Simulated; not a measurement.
# One structure type (P4_2/mnm), one member withheld

All numbers below come from DFT, PBE, all-electron LAPW, scalar-relativistic.

All cells have space group P4_2/mnm and are held fixed (conventional cell and sites). Prototypes and MP cells are computed structures that needn't be known or stable phases of these compounds. Gaps are the smallest over the k mesh and a high-symmetry path; Bader charges come from PAW runs of the same cells. Open d or f shells run without spin or U come out metallic where the real compound may not be. Semilocal functionals give too small gaps and can close them; gaps under 0.4 eV may also close off the mesh.

MgF2: a = 4.62 Å, b = 4.62 Å, c = 3.02 Å; Mg 2a (0.000 0.000 0.000), F 4f (0.303 0.303 0.000); 6×6×8 mesh, smearing 0.01 eV, COD 9007534, reported
PdF2: a = 4.93 Å, b = 4.93 Å, c = 3.37 Å; Pd 2a (0.000 0.000 0.000), F 4f (0.302 0.302 0.000); 6×6×8 mesh, smearing 0.08 eV, COD 9009078, reported
ZnF2: a = 4.70 Å, b = 4.70 Å, c = 3.13 Å; Zn 2a (0.000 0.000 0.000), F 4f (0.303 0.303 0.000); 4×4×6 mesh, smearing 0.01 eV, COD 2103615, measured

| compound | P (GPa) | gap (eV) | Bader charges (e) |
| --- | --- | --- | --- |
| MgF2 | 6.2 | 7.23 | Mg +1.77, F -0.89 |
| PdF2 | 4.9 | none | Pd +1.17, F -0.58 |

Task: Predict the row of ZnF2 (no spin polarisation).

Result: P (GPa): 6.0, gap (eV): 3.61, Bader charges (e): Zn +1.48, F -0.74.

Cost: 6 timed runs behind this (inputs of 6 atoms) needed 17 to 86 s of wall time each (median 26 s), on 2 threads (processor not recorded). The program was a development build.
